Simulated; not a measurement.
Runs of the program on TaS2. The structure is trigonal, space group P-3m1 (No. 164). The conventional cell has a = 3.350 Å, b = 3.350 Å, c = 5.860 Å, α = 90.00°, β = 90.00°, γ = 120.00°. Around Ta (site symmetry -3m) lie 6 S at 2.43 Å. S (site symmetry 3m) is surrounded by 3 Ta at 2.43 Å.

| task | level | potentials or basis | spin | U | cell | k mesh | cutoff (eV) | smearing | driver | hubbard projectors | conventional | eos | double counting | mesh quality | gap on the mesh (eV) | pressure (GPa) | largest force (eV/Å) |
| --- | --- | --- | --- | --- | --- | --- | --- | --- | --- | --- | --- | --- | --- | --- | --- | --- | --- |
| atomic charges | PBEsol | built-in PAW | SOC, no magnetisation | - | volume scaled by 0.92 | 9 × 9 × 5 | 420 | fermi-dirac 0.05 eV | chain | - | - | - | - | not flagged | none | 19.1 | 2.58 |
| density of states | B3LYP+D3(BJ)-ATM | built-in PAW | SOC, no magnetisation | - | as given | 6 × 6 × 3 | 420 | gaussian 0.1 eV | - | - | - | - | - | coarse | none | (b) | (c) |
| atomic charges | LDA | JTH PAW | off | - | as given | 9 × 9 × 5 | 1290 | fermi-dirac 0.05 eV | chain | - | - | - | - | not flagged | none | 1.5 | (a) |
| band structure | RPBE+U | built-in PAW polarizable | off | Ta d U = 1 eV | as given | 9 × 9 × 5 | 420 | fermi-dirac 0.025 eV | chain | ortho-atomic (the default) | - | - | fll (the default) | not flagged | none | 12.4 | 1.35 |
| atomic charges | r2SCAN+rVV10 | built-in PAW | collinear, ferromagnetic start | - | as given | 9 × 9 × 5 | 500 | gaussian 0.1 eV | - | - | - | - | - | not flagged | none | 6.6 | 1.05 |
| band structure | RPBE+U | built-in PAW polarizable | off | Ta d U = 1 eV | as given | 9 × 9 × 5 | 420 | fermi-dirac 0.025 eV | - | ortho-atomic (the default) | - | - | fll (the default) | not flagged | none | 12.4 | 1.35 |

**Question.** Estimate the missing entries.

**Answer.** (a) 0.78; (b) 5.6; (c) 1.10.

Caveats: some runs use coarse meshes; the PAW data sets come from PBE, with cores solved anew for the run's functional, which leaves a small shift of forces and pressure (some runs); forces of over 1 eV/Å show positions far from the minimum, so gaps and moduli don't describe the material at rest (some runs); spin-orbit coupling is left out, which moves the levels of the heavy elements (some runs); this functional lacks dispersion, which binds the layers, so the pressure and a relaxed spacing across them are unreliable (some runs); U without spin polarisation on a metal has little footing (some runs); the thresholds are loose for stress (some runs); the potentials were made for another functional, which shifts forces and pressure (some runs).

A k mesh can miss the band edges, and rows without SOC leave out spin-orbit coupling on Ta.

A gap of «none» marks a metal or a gap under the smearing width.

Run times: 6 timed runs behind this (inputs of 3 atoms) took 4.3 s to 2.4 min of wall time each (median 24 s), on 2 threads of AMD EPYC 7R43 (Zen 3) or Intel Xeon Platinum 8488C (Sapphire Rapids). Launch command of the longest: `dft run input.yaml --threads 2 --pin off --max-ram 5120MiB --backend cpu --events-out ev --progress --plain --runs-dir out`. The hosts were shared with other jobs. The program was a development build.
